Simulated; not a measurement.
## LuAs: the effect of target pressure

LuAs:

```
Lu As
1.0
     0.00000    2.83819    2.83819
     2.83819    0.00000    2.83819
     2.83819    2.83819    0.00000
Lu As
1 1
Direct
  0.50000 0.50000 0.50000
  0.00000 0.00000 0.00000
```

The cell is a database's computed one.

Alike in all runs:

- Program: an electronic-structure code
- Task: relaxation of cell and atoms
- Functional: PBEsol
- Potentials or basis: built-in PAW
- Cutoff: 420 eV (not typed: the program's choice for these potentials)
- k mesh: 8 × 8 × 8
- Occupations: fermi-dirac, width 0.05 eV
- Spin: no spin polarisation

Each run relaxes the cell or the atoms first.

```tsv
target pressure	relaxed volume (Å³/atom)
0 GPa	?
2 GPa	21.59
5 GPa	20.96
10 GPa	20.06
20 GPa	18.65
30 GPa	17.61
```

What does the run with target pressure 0 GPa give?

Relaxed volume 22.08 Å³/atom.

Worked out: In Murnaghan's law V^(-B') rises as a straight line in P. The other rows fit best with B' = 3.4, V0 = 22.07 Å³/atom and B0 = 88 GPa, which gives 22.07 Å³/atom at 0 GPa, against the run's 22.08.

Caveats: the plane-wave basis is chosen anew once the cell has moved, so the energies of steps on either side of that aren't comparable; the PAW data sets come from PBE, with cores solved anew for the run's functional, which leaves a small shift of forces and pressure; the volume moved by over 15 % (some runs).

Run times: 6 timed runs behind this (PBEsol cell relaxation; inputs of 2 atoms) needed 7 to 9.9 s of wall time each (median 8.4 s), on 2 threads of Arm Neoverse V1. Launch command: `dft run input.yaml --threads 2 --pin off --max-ram 5632MiB --backend cpu --events-out ev --progress --plain --runs-dir out`. The hosts were shared, and the program was a development build.
